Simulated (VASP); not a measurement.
Runs of VASP 6.6.1 on SiRu. The structure is cubic, space group Pm-3m (No. 221). Conventional cell: a = 2.896 Å, b = 2.896 Å, c = 2.896 Å, α = 90.00°, β = 90.00°, γ = 90.00°. Around Si (site symmetry m-3m) lie 8 Ru at 2.51 Å. Around Ru (site symmetry m-3m) lie 8 Si at 2.51 Å. The cell comes from a database or a generator and needn't be the stable form of this composition.

```csv
task,cell,cutoff (eV),target pressure,gap on the mesh (eV),pressure (GPa)
relaxation of cell and atoms,relaxed to 5 GPa,600,5 GPa,none,5.0
single point,"Pm-3m, 12.36 Å³/atom",520,-,none,0.8
single point,"Pm-3m, 11.07 Å³/atom",520,-,none,41.3
single point,"Pm-3m, 12.15 Å³/atom",520,-,none,(a)
```

Alike in all rows: level r2SCAN; potentials or basis VASP PAW PBE potentials, release 64 (Si, Ru_pv); no spin polarisation; k mesh 14 × 14 × 14; smearing gaussian 0.1 eV.

Q: Estimate the missing entries.

A: (a) 5.9.

Caveats: the PAW data sets were made with another functional, which shifts forces and pressure a little; the cell is relaxed towards a set pressure, so the enthalpy falls and the energy may rise (some runs); the pressure on the cell as given is tens of GPa (some runs).

A k mesh can miss the band edges, and the runs leave out spin-orbit coupling on Ru.

A gap of «none» marks a metal or a gap under the smearing width.

Wall time of the runs with 2 atoms in the input: r2SCAN single point (3 runs), 83 to 87 s each; r2SCAN cell relaxation, 2.9 min. They ran on one MPI rank of AMD EPYC 9R45 (Zen 5). Launch command: `mpirun -np 1 vasp_std > vasp.out`. The times give a sense of scale, and aren't a controlled comparison. The hosts were shared with other jobs.
